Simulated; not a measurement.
# MoS2: the effect of functional

Slab: MoS2, a slab with vacuum.

```xyz
3
Lattice="3.1191 0.0000 0.0000 -1.5596 2.7012 0.0000 0.0000 0.0000 16.9807" Properties=species:S:1:pos:R:3 pbc="T T T"
Mo    0.0000    0.0000    0.0000
S     0.0000    1.8008   15.4611
S     0.0000    1.8008    1.5197
```

The cell isn't the ideal one: volume scaled by 0.94.

Alike in all runs:

* Program: an electronic-structure code
* Task: single point
* Potentials or basis: all-electron LAPW, scalar-relativistic
* Basis error allowed: 0.002 eV/atom
* k mesh: 10 × 10 × 2
* Occupations: fermi-dirac, width 0.05 eV
* Spin: no spin polarisation

```tsv
functional	cutoff	gap on the mesh (eV)	largest force (eV/Å)
LDA	253 eV (chosen from the basis error)	1.90	0.71
PBEsol	253 eV (chosen from the basis error)	?	?
r2SCAN	252 eV (chosen from the basis error)	2.00	1.17
```

Q: What does the run with functional PBEsol give?

A: gap on the mesh 1.91 eV; largest force 0.96 eV/Å.

A k mesh can miss the band edges.

Timing: 3 timed runs behind this (inputs of 3 atoms) took 27 to 32 s of wall time each, on 2 threads of Arm Neoverse V1 or Arm Neoverse V2. The hosts were shared with other jobs. The program was a development build.
